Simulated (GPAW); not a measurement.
Runs of GPAW 26.7.0 on HgS. It takes space group Fm-3m (No. 225, cubic). Conventional cell: a = 5.582 Å, b = 5.582 Å, c = 5.582 Å, α = 90.00°, β = 90.00°, γ = 90.00°. Around Hg (site symmetry m-3m) lie 6 S at 2.79 Å. S (site symmetry m-3m) has 6 Hg at 2.79 Å as nearest neighbours. Measurements of this composition are mostly on another form, of space group No. 152.

| task | level | potentials or basis | spin | cell | k mesh | smearing | optimizer | fmax | max steps | convergence | band path | gap on the mesh (eV) | pressure (GPa) | relaxed volume (Å³/atom) |
| --- | --- | --- | --- | --- | --- | --- | --- | --- | --- | --- | --- | --- | --- | --- |
| relaxation of cell and atoms | RPBE | the program's PAW data sets (release 1.2.1) made for this functional, pw | off | relaxed | 8 × 8 × 8 | fermi-dirac 0.05 eV | FIRE | 0.01 eV/Å | 100 | density=1e-05 forces=0.0001 | - | none | -0.1 | 22.56 |
| band structure | PBE | GPAW PAW data sets (gpaw-data 1.2.1), pw | SOC, no magnetisation | as given | 6 × 6 × 6 | fermi-dirac 0.05 eV | - | - | - | - | GXWKGLUWLK,UX | - | 0.2 | - |
| single point | PBE | GPAW PAW data sets (gpaw-data 1.2.1), pw | off | as given | 8 × 8 × 8 | gaussian 0.1 eV | - | - | - | - | - | none | -0.3 | - |
| single point | PBE | GPAW PAW data sets (gpaw-data 1.2.1), pw | off | as given | 8 × 8 × 8 | gaussian 0.011 eV | - | - | - | - | - | none | -0.3 | - |
| relaxation of cell and atoms | PBEsol | PAW data sets generated in the run's folder for this functional, pw | off | relaxed to 1 GPa | 8 × 8 × 8 | fermi-dirac 0.05 eV | FIRE | 0.05 eV/Å | 100 | density=1e-05 forces=0.0001 | - | none | 1.3 | - |
| relaxation of cell and atoms | LDA | the program's PAW data sets (release 1.2.1) made for this functional, pw | off | relaxed | 8 × 8 × 8 | fermi-dirac 0.05 eV | FIRE | 0.05 eV/Å | 40 | density=1e-05 forces=0.0001 | - | none | 0.3 | 19.72 |
| band structure | RPBE | the program's PAW data sets (release 1.2.1) made for this functional, pw | off | as given | 8 × 8 × 8 | fermi-dirac 0.05 eV | - | - | - | - | GXWKGLUWLK,UX | - | 2.3 | - |
| band structure | BLYP | PAW data sets generated in the run's folder for this functional, pw | off | as given | 8 × 8 × 8 | fermi-dirac 0.05 eV | - | - | - | - | GXWKGLUWLK,UX | - | (b) | - |
| relaxation of cell and atoms | PBE | GPAW PAW data sets (gpaw-data 1.2.1), pw | off | relaxed | 8 × 8 × 8 | fermi-dirac 0.05 eV | BFGS | 0.02 eV/Å | 60 | density=1e-05 forces=0.0001 | - | none | 0.0 | (a) |
| single point | PBE | GPAW PAW data sets (gpaw-data 1.2.1), pw | off | as given | 8 × 8 × 8 | gaussian 0.03 eV | - | - | - | - | - | none | -0.3 | - |
| single point | RPBE | the program's PAW data sets (release 1.2.1) made for this functional, pw | off | as given | 8 × 8 × 8 | gaussian 0.1 eV | - | - | - | - | - | none | 2.3 | - |
| relaxation of cell and atoms | revPBE+D4 | the program's PAW data sets (release 1.2.1) made for this functional, pw | off | relaxed to -2 GPa | 8 × 8 × 8 | fermi-dirac 0.05 eV | FIRE | 0.02 eV/Å | 60 | density=1e-05 forces=0.0001 | - | none | -1.9 | - |

Alike in all rows: cutoff (eV) 600.

Estimate the missing entries.

(a) 21.66; (b) 5.1.

Caveats: the real-space grid changes only in steps as the cell moves (some runs); spin-orbit coupling is left out, which moves the levels of the heavy elements (some runs); spin-orbit coupling was added after a scalar SCF, so levels and gaps hold it while energy, forces, pressure and moments don't (some runs); this program's spin-orbit splittings come out too wide for heavy elements (some runs); pairwise dispersion overbinds metals, which lowers pressure and volume (some runs).

A k mesh can miss the band edges, and rows without SOC leave out spin-orbit coupling on Hg.

A gap of «none» marks a metal or a gap under the smearing width.

Timing: 12 timed runs behind this (inputs of 2 atoms) took 13 s to 4.3 min of wall time each (median 80 s), on one thread of Arm Neoverse N1 or Arm Neoverse V2. Of these: PBE single point (3 runs), 13 to 28 s each; PBE cell relaxation, 67 s; RPBE band structure, 82 s; PBE band structure, 87 s; RPBE cell relaxation, 2.8 min; PBEsol cell relaxation, 4.3 min. This isn't a like-for-like benchmark. The hosts were shared with other jobs.
